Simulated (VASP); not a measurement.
# NaMgF3 under changes of volume

One of the cells (11.845 Å³/atom); the others are scaled copies at fixed shape and fractional positions:

```xyz
5
Lattice="3.8979 0.0000 0.0000 0.0000 3.8979 0.0000 0.0000 0.0000 3.8979" Properties=species:S:1:pos:R:3 pbc="T T T"
Mg    1.9490    1.9490    1.9490
Na    0.0000    0.0000    0.0000
F     0.0000    1.9490    1.9490
F     1.9490    0.0000    1.9490
F     1.9490    1.9490    0.0000
```

The cell comes from a database or a generator and needn't be the stable form of this composition.

- Program: VASP 6.6.1
- Functional: PBEsol
- Potentials or basis: VASP PAW PBE potentials, release 64 (Mg, Na_pv, F)
- Cutoff: 520 eV
- k mesh: 6 × 6 × 6
- Occupations: gaussian, width 0.02 eV
- Spin: no spin polarisation

| volume (Å³/atom) | energy over the lowest point (meV/atom) | pressure (GPa) | gap on the mesh (eV) |
| --- | --- | --- | --- |
| 11.371 | 5.99 | 3.4 | 6.20 |
| 11.608 | 1.73 | 1.6 | 6.10 |
| 11.845 | 0.00 | 0.0 | 6.01 |
| 12.082 | 0.60 | -1.4 | 5.92 |
| 12.319 | ? | ? | ? |

Question: What does the run at 12.319 Å³/atom give?

Answer: Energy over the lowest point 3.20 meV/atom; pressure -2.7 GPa; gap on the mesh 5.83 eV.

Worked out: A Birch-Murnaghan fit of order 2 (a polynomial in V^(-2/3)) to the other rows has its minimum at 11.90 Å³/atom with B0 = V·E''(V) = 77 GPa. It gives 3.28 meV/atom at 12.319 Å³/atom, against the run's 3.20, and -dE/dV = -2.5 GPa, against -2.7. A straight line through the other rows of the gap, of slope -4.6 eV per unit of ln V, extrapolates to 5.83 eV, against the run's 5.83.

Energies are extrapolated to zero smearing.

Caveats: the PAW data sets were made with another functional, which shifts forces and pressure a little.

A mesh can miss the band edges.

Time and hardware: 5 timed runs behind this (PBEsol equation of state; inputs of 5 atoms) needed 12 to 14 s of wall time each (median 13 s), on 2 MPI ranks of AMD EPYC 7R13 (Zen 3). Launch command: `mpirun -np 2 vasp_std > vasp.out`. The hosts were shared with other jobs.
